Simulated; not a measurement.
**BaO$_{2}$ from LDA upwards**

The starting cell is an entry of the Crystallography Open Database (1993):

```
Ba O
1.0
    -1.90080    1.90080    3.38930
     1.90080   -1.90080    3.38930
     1.90080    1.90080   -3.38930
Ba O
1 2
Direct
  0.00000 0.00000 0.00000
  0.39070 0.39070 0.00000
  0.60930 0.60930 0.00000
```

Atoms and cell were relaxed at zero pressure with plane-wave PAW DFT (one set of PAW datasets, made under PBE, for all functionals; 420 eV; 10×10×10 Γ-centred mesh, fermi-dirac occupations of width 0.020 eV; no spin polarisation, no spin-orbit coupling, no dispersion correction), keeping the symmetry (I4/mmm, No. 139).

Question: Which functional gives the smallest cell, and how wide is the spread?

Answer: The relaxed conventional cells:

```tsv
functional	a (Å)	c (Å)	volume (Å³/atom)	formation energy (eV/atom)
LDA	3.734	6.639	15.43	-2.251
PBEsol	3.774	6.753	16.03	-1.984
PBE	3.836	6.923	16.97	-1.881
the entry	3.802	6.779	16.33	–
```

LDA gives the smallest volume and PBE the largest, 10.0 % more, the usual order, since LDA overbinds and PBE's gradient terms loosen the lattice. Against the entry's volume: LDA -5.5 %, PBEsol -1.8 %, PBE +4.0 %; PBEsol comes nearest. The formation energies span 0.37 eV an atom, lowest under LDA.

Caveats: each relaxation keeps the start's symmetry, so a distorted cell may lie lower; computed cells are at 0 K with fixed nuclei, while the entry holds thermal expansion, often some tenths of a per cent in volume and more in soft crystals; formation energies are at zero smearing against the elements' usual phases under the same functional, gases as free molecules, uncorrected.

Time and hardware: 4 timed runs behind this (inputs of 3 atoms) took 6.8 to 7.6 s of wall time each, on 2 threads of AMD EPYC 9R45 (Zen 5). Launch command: `dft run input.yaml --threads 2 --pin off --max-ram 5632MiB --backend cpu --events-out ev --progress --plain --runs-dir out`. The hosts were shared, and the program was a development build.
